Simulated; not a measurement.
# Ti2CN: single point with PBE0

The system is Ti2CN.

```
Ti N C
1.0
     1.51362    0.87389    4.95553
    -1.51362    0.87389    4.95553
     0.00000   -1.74778    4.95553
Ti N C
2 1 1
Direct
  0.25077 0.25077 0.25077
  0.74923 0.74923 0.74923
  0.50000 0.50000 0.50000
  0.00000 0.00000 0.00000
```

The cell comes from a database or a generator and needn't be the stable form of this composition.

| Property | Result |
| --- | --- |
| Program | unnamed code |
| Task | single point |
| Functional | PBE0 |
| Potentials or basis | built-in PAW |
| Cutoff | 420 eV (not typed: the program's choice for these potentials) |
| k mesh | 8 × 8 × 8 |
| Occupations | fermi-dirac, width 0.05 eV |
| Spin | no spin polarisation |

| Quantity | Value |
| --- | --- |
| Pressure | -6.4 GPa |
| Largest force | 0.105 eV/Å |
| Band gap on the k mesh | none (metal or under the smearing width) |

Forces on the atoms (eV/Å):
```
Ti   0.000  0.000  0.105
Ti   0.000  0.000 -0.105
N    0.000  0.000  0.000
C    0.000  0.000  0.000
```

Stress tensor (GPa, compression positive):
```
-6.53  0.00  0.00
 0.00 -6.53  0.00
 0.00  0.00 -6.06
```

Levels at points of the mesh, in eV from the Fermi level:
```csv
k point,band 15,band 16,band 17,band 18,band 19,band 20
"(0.00, 0.00, 0.00)",-1.04,-1.04,-0.16,0.20,0.20,1.36
"(0.00, 0.00, -0.50)",-5.13,-3.85,0.19,1.09,3.37,3.37
"(0.00, -0.50, -0.50)",-3.40,-2.94,-2.74,2.61,3.07,3.09
"(-0.50, -0.50, -0.50)",-3.63,-3.63,1.47,1.47,1.69,1.69
```

Run time: 64 s on 1 × NVIDIA H100 80GB HBM3 with 2 threads of AMD EPYC 7R13 Processor (Zen 3), with other jobs on the host, peak memory 4.6 GiB.

Caveat: the pressure holds a Pulay correction of +0.3 GPa for the finite cutoff; the PAW data sets come from PBE, with cores solved anew for the run's functional, which leaves a small shift of forces and pressure; the thresholds are loose for stress.
